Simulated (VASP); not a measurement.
# HfS (P-6m2) in VASP: settings compared

Aim: see how the results for HfS move with the level of theory and the settings. Levels: PBE, PBEsol, optB88-vdW. Tasks: single point, relaxation of cell and atoms.

All numbers are computed with VASP 6.6.1; they aren't measurements. Logs are shortened: lines on timing, memory, paths and dates and some standing lists are left out, and cuts for length are marked.

## (1) Starting point

The structure is hexagonal, space group P-6m2 (No. 187). Conventional cell: a = 3.385 Å, b = 3.385 Å, c = 3.429 Å, α = 90.00°, β = 90.00°, γ = 120.00°. Hf (site symmetry -6m2) is surrounded by 6 S at 2.60 Å. Around S (site symmetry -6m2) lie 6 Hf at 2.60 Å.

The cell comes from a database or a generator and needn't be the stable form of this composition.

## (2) Single point, PBE

File INCAR:

```
ALGO     = Normal         # electronic algorithm
EDIFF    = 1E-7           # SCF threshold, eV
ENCUT    = 520            # plane-wave cutoff, eV
GGA      = PE             # functional
ISIF     = 2              # what is computed and relaxed
ISMEAR   = 0              # smearing method
LASPH    = T              # aspherical terms in the spheres
LCHARG   = F              # write CHGCAR
LREAL    = F              # projectors in reciprocal space
LWAVE    = F              # write WAVECAR
NELM     = 100            # most SCF steps
PREC     = Accurate       # precision mode
SIGMA    = 0.1            # smearing width, eV
```

File KPOINTS:

```
k-points
0
Gamma
  9 9 8
```

File POSCAR:

```
HfS
1.0
    3.3851959966      0.0000000000      0.0000000000
   -1.6925979983      2.9316657298      0.0000000000
    0.0000000000      0.0000000000      3.4292359600
Hf S
1 1
Cartesian
    0.0000000000      0.0000000000      0.0000000000
    1.6925979985      0.9772219098      1.7146179800
```

Potentials or basis: VASP PAW PBE potentials, release 54 (Hf_pv, S).

Run with:

```
$ cat potpaw_PBE.54/Hf_pv/POTCAR potpaw_PBE.54/S/POTCAR > POTCAR
$ mpirun -np 1 vasp_std > vasp.out
```

OUTCAR:

```text
EDIFF = 1E-7
   ENCUT = 520
   GGA = PE
   ISIF = 2
   ISMEAR = 0
   LASPH = T
   LREAL = F
   NELM = 100
   PREC = Accurate

 ion  position               nearest neighbor table
   1  0.000  0.000  0.000-   2 2.60   2 2.60   2 2.60   2 2.60   2 2.60   2 2.60
   2  0.667  0.333  0.500-   1 2.60   1 2.60   1 2.60   1 2.60   1 2.60   1 2.60

  LATTYP: Found a hexagonal cell.
 ALAT       =     3.3851959966
 C/A-ratio  =     1.0130095756

  Lattice vectors:

 A1 = (   3.3851959966,   0.0000000000,   0.0000000000)
 A2 = (  -1.6925979983,   2.9316657298,   0.0000000000)
 A3 = (   0.0000000000,   0.0000000000,   3.4292359600)

Analysis of symmetry for initial positions (statically):
=====================================================================
 Subroutine PRICEL returns:
 Original cell was already a primitive cell.

 Routine SETGRP: Setting up the symmetry group for a
 hexagonal supercell.

 Subroutine GETGRP returns: Found 12 space group operations
 (whereof 12 operations were pure point group operations)
 out of a pool of 24 trial point group operations.

The static configuration has the point symmetry D_3h.

Analysis of symmetry for dynamics (positions and initial velocities):
=====================================================================
 Subroutine PRICEL returns:
 Original cell was already a primitive cell.

 Routine SETGRP: Setting up the symmetry group for a
 hexagonal supercell.

 Subroutine GETGRP returns: Found 12 space group operations
 (whereof 12 operations were pure point group operations)
 out of a pool of 24 trial point group operations.

The dynamic configuration has the point symmetry D_3h.

 Subroutine INISYM returns: Found 12 space group operations
 (whereof 12 operations are pure point group operations),
 and found     1 'primitive' translations

----------------------------------------------------------------------------------------

                                     Primitive cell

  volume of cell :      34.0326

  direct lattice vectors                    reciprocal lattice vectors
     3.385195997  0.000000000  0.000000000     0.295403871  0.170551504  0.000000000
    -1.692597998  2.931665730  0.000000000     0.000000000  0.341103008  0.000000000
     0.000000000  0.000000000  3.429235960     0.000000000  0.000000000  0.291610146

  length of vectors
     3.385195997  3.385195997  3.429235960     0.341103008  0.341103008  0.291610146

  position of ions in fractional coordinates (direct lattice)
     0.000000000  0.000000000  0.000000000
     0.666666667  0.333333333  0.500000000

  ion indices of the primitive-cell ions
   primitive index   ion index
                 1           1
                 2           2

----------------------------------------------------------------------------------------

 KPOINTS: k-points

Automatic generation of k-mesh.
 Grid dimensions read from file:
 generate k-points for:    9    9    8

 Generating k-lattice:

  Cartesian coordinates                     Fractional coordinates (reciprocal lattice)
     0.032822652  0.018950167  0.000000000     0.111111111 -0.000000000  0.000000000
     0.000000000  0.037900334  0.000000000     0.000000000  0.111111111  0.000000000
     0.000000000  0.000000000  0.036451268     0.000000000  0.000000000  0.125000000

  Length of vectors
     0.037900334  0.037900334  0.036451268

  Shift w.r.t. Gamma in fractional coordinates (k-lattice)
     0.000000000  0.000000000  0.000000000

 Subroutine IBZKPT returns following result:
 ===========================================

 Found     60 irreducible k-points:

 Following reciprocal coordinates:
            Coordinates               Weight
  0.000000  0.000000  0.000000      1.000000
  0.111111  0.000000  0.000000      6.000000
  0.222222  0.000000  0.000000      6.000000
  0.333333  0.000000  0.000000      6.000000
  0.444444  0.000000  0.000000      6.000000
  0.111111  0.111111  0.000000      6.000000
[... 16 lines left out ...]
  0.333333  0.222222  0.125000     24.000000
  0.333333  0.333333  0.125000      4.000000
 [... further k-points ...]
   k-points           NKPTS =     60   k-points in BZ     NKDIM =     60   number of bands    NBANDS=     12
   number of dos      NEDOS =    301   number of ions     NIONS =      2
   total plane-waves  NPLWV =  21952
   dimension x,y,z NGX =    28 NGY =   28 NGZ =   28
   dimension x,y,z NGXF=    56 NGYF=   56 NGZF=   56
   ions per type =               1   1
   NGX,Y,Z   is equivalent  to a cutoff of  13.75, 13.75, 13.57 a.u.
   NGXF,Y,Z  is equivalent  to a cutoff of  27.50, 27.50, 27.15 a.u.
 SYSTEM =  unknown system
   PREC   = accura    normal or accurate (medium, high low for compatibility)
   ISTART =      0    job   : 0-new  1-cont  2-samecut
   ICHARG =      2    charge: 1-file 2-atom 10-const
   ISPIN  =      1    spin polarized calculation?
   LNONCOLLINEAR =      F non collinear calculations
   LSORBIT =      F    spin-orbit coupling
   LASPH  =      T    aspherical Exc in radial PAW
   ENCUT  =  520.0 eV  38.22 Ry    6.18 a.u.   6.29  6.29  6.38*2*pi/ulx,y,z
   NELM   =    100;   NELMIN=  2; NELMDL= -5     # of ELM steps
   EDIFF  = 0.1E-06   stopping-criterion for ELM
   LREAL  =      F    real-space projection
   EDIFFG = 0.1E-05   stopping-criterion for IOM
   NSW    =      0    number of steps for IOM
   IBRION =     -1    ionic relax: 0-MD 1-quasi-New 2-CG
   NFREE  =      0    steps in history (QN), initial steepest desc. (CG)
   ISIF   =      2    stress and relaxation
   ISYM   =      2    0-nonsym 1-usesym 2-fastsym
   POTIM  = 0.5000    time-step for ionic-motion
   TEBEG  =    0.0;   TEEND  =   0.0 temperature during run
   PSTRESS=    0.0 pullay stress
   NELECT =      16.0000    total number of electrons
   NUPDOWN=      -1.0000    fix difference up-down
   EMIN   =  10.00;   EMAX   =-10.00  energy-range for DOS
   EFERMI =   0.00;   METHOD = LEGACY
   ISMEAR =     0;   SIGMA  =   0.10  broadening in eV -4-tet -1-fermi 0-gaus
   EFERMI_NEDOS =   21; number of points for ismear=-14 and -15
   IALGO  =     38    algorithm
   IMIX   =      4    mixing-type and parameters
     AMIX     =   0.40;   BMIX     =  1.00
     AMIX_MAG =   1.60;   BMIX_MAG =  1.00
  volume/ion in A,a.u.               =      17.02       114.83
  Fermi-wavevector in a.u.,A,eV,Ry     =   1.272964  2.405554 22.047405  1.620439
  Thomas-Fermi vector in A             =   2.405814
   LORBIT       =      0    0 simple, 1 ext, 2 COOP (PROOUT), +10 PAW based schemes
   GGA     = PE    functional components
   LHFCALC =     F    Hartree Fock is set to
   AEXX    =    0.0000 exact exchange contribution
   IVDW    =     0    specifies the selected vdW correction
   LEPSILON=     F    determine dielectric tensor
   LRPA    =     F    only Hartree local field effects (RPA)
 non-spin polarized calculation
 Gauss-broadening in eV      SIGMA  =   0.10
  energy-cutoff  :      520.00
  volume of cell :       34.03
 maximum number of plane-waves:       937
 NGX is ok and might be reduce to    28
   NGX = 13   NGY = 13   NGZ = 13

 number of electron      16.0000003 magnetization

 Free energy of the ion-electron system (eV)
  ---------------------------------------------------
  ext. energy  EPLUGINS =         0.00000000
  ---------------------------------------------------
  free energy    TOTEN  =       -17.06530211 eV

  energy without entropy =      -17.06463355  energy(sigma->0) =      -17.06496783

 E-fermi :   8.0912     XC(G=0): -11.6420

 val. band max:        8.0750304695   @ k =   0.3333   0.3333   0.0000
 cond. band min:       8.3133377069   @ k =   0.1111   0.0000   0.3750
 fundamental gap:      0.2383072374
 Fermi energy:         8.0911670336

 k-point     1 :       0.0000    0.0000    0.0000
  band No.  band energies     occupation
      1     -23.3418      2.00000
      2     -23.0792      2.00000
      3     -23.0792      2.00000
      4      -8.2875      2.00000
      5       4.0123      2.00000
      6       4.0123      2.00000
      7       4.2043      2.00000
      8       4.9353      2.00000
      9       9.6114      0.00000
     10      10.6334      0.00000
     11      10.6363      0.00000
     12      11.0059      0.00000

 k-point     2 :       0.1111    0.0000    0.0000
  band No.  band energies     occupation
      1     -23.3354      2.00000
      2     -23.1259      2.00000
      3     -23.0894      2.00000
      4      -8.1186      2.00000
      5       3.2952      2.00000
      6       4.0221      2.00000
      7       4.0613      2.00000
      8       5.2080      2.00000
      9      10.0905      0.00000
     10      10.4885      0.00000
     11      10.7018      0.00000
     12      10.8872      0.00000

 k-point     3 :       0.2222    0.0000    0.0000
  band No.  band energies     occupation
      1     -23.3190      2.00000
      2     -23.2419      2.00000
      3     -23.1152      2.00000
      4      -7.6627      2.00000
      5       1.9739      2.00000
      6       3.6167      2.00000
      7       4.1646      2.00000
      8       5.7203      2.00000
      9       9.3167      0.00000
     10      10.1542      0.00000
     11      11.1885      0.00000
     12      11.3605      0.00000
[... 286 lines left out ...]
 k-point    23 :       0.3333    0.2222    0.1250
  band No.  band energies     occupation
      1     -23.3993      2.00000
      2     -23.3177      2.00000
      3     -23.2512      2.00000
      4      -6.4361      2.00000
      5       0.5546      2.00000
      6       2.3018      2.00000
      7       2.7803      2.00000
      8       7.3444      2.00000
      9       8.9877      0.00000
     10       9.9716      0.00000
     11      11.2738      0.00000
     12      13.1548      0.00000

 k-point    24 :       0.3333    0.3333    0.1250
  band No.  band energies     occupation
      1     -23.3637      2.00000
      2     -23.3143      2.00000
      3     -23.3141      2.00000
      4      -6.3266      2.00000
      5       0.8179      2.00000
      6       1.7133      2.00000
      7       2.6863      2.00000
      8       7.6876      2.00000
      9       9.5077      0.00000
     10       9.9424      0.00000
     11       9.9976      0.00000
     12      14.1910      0.00000

 [... further k-points ...]

------------------------ aborting loop because EDIFF is reached ----------------------------------------

  FORCE on cell =-STRESS in cart. coord.  units (eV):
  Direction    XX          YY          ZZ          XY          YZ          ZX
  --------------------------------------------------------------------------------------
  -------------------------------------------------------------------------------------
  Total        0.2847298      0.2847298      0.4090066      0.0000000     -0.0000000      0.0000000
  in kB       13.4044135     13.4044135     19.2550767      0.0000000     -0.0000000      0.0000000
  external PRESSURE =      15.3546346 kB  Pullay stress =       0.0000000 kB

 VOLUME and BASIS-vectors are now :
 -----------------------------------------------------------------------------
  energy-cutoff  :      520.00
  volume of cell :       34.03
      direct lattice vectors                 reciprocal lattice vectors
     3.385195997  0.000000000  0.000000000     0.295403871  0.170551504  0.000000000
    -1.692597998  2.931665730  0.000000000     0.000000000  0.341103008  0.000000000
     0.000000000  0.000000000  3.429235960     0.000000000  0.000000000  0.291610146

 POSITION                                       TOTAL-FORCE (eV/Angst)
 -----------------------------------------------------------------------------------
      0.00000      0.00000      0.00000        -0.000000      0.000000      0.000000
      1.69260      0.97722      1.71462         0.000000     -0.000000      0.000000
 -----------------------------------------------------------------------------------
    total drift:                               -0.000000      0.000000     -0.000000

  FREE ENERGIE OF THE ION-ELECTRON SYSTEM (eV)
  ---------------------------------------------------
  free  energy   TOTEN  =       -17.0653021119 eV

  energy  without entropy=      -17.0646335464  energy(sigma->0) =      -17.06496783
```

It took 19 s on 1 thread of Intel Xeon Platinum 8375C at 2.90GHz (Ice Lake), shared host; peak memory 0.17 GiB.

What came out:

```
Free energy            : -17.0653 eV
Pressure               : 1.5 GPa
Band gap on the k mesh : none (metal or under the smearing width)
```

Stress tensor (GPa, compression positive):
```
1.34 0.00 0.00
0.00 1.34 0.00
0.00 0.00 1.93
```

Levels at points of the mesh, in eV from the Fermi level:
```tsv
k point	band 5	band 6	band 7	band 8	band 9	band 10	band 11	band 12
(0.00, 0.00, 0.00)	-4.08	-4.08	-3.89	-3.16	1.52	2.54	2.55	2.91
(0.00, 0.00, 0.50)	-8.90	-3.65	-3.65	-0.03	-0.03	2.00	2.00	2.17
```

[end of part 1 of 2]
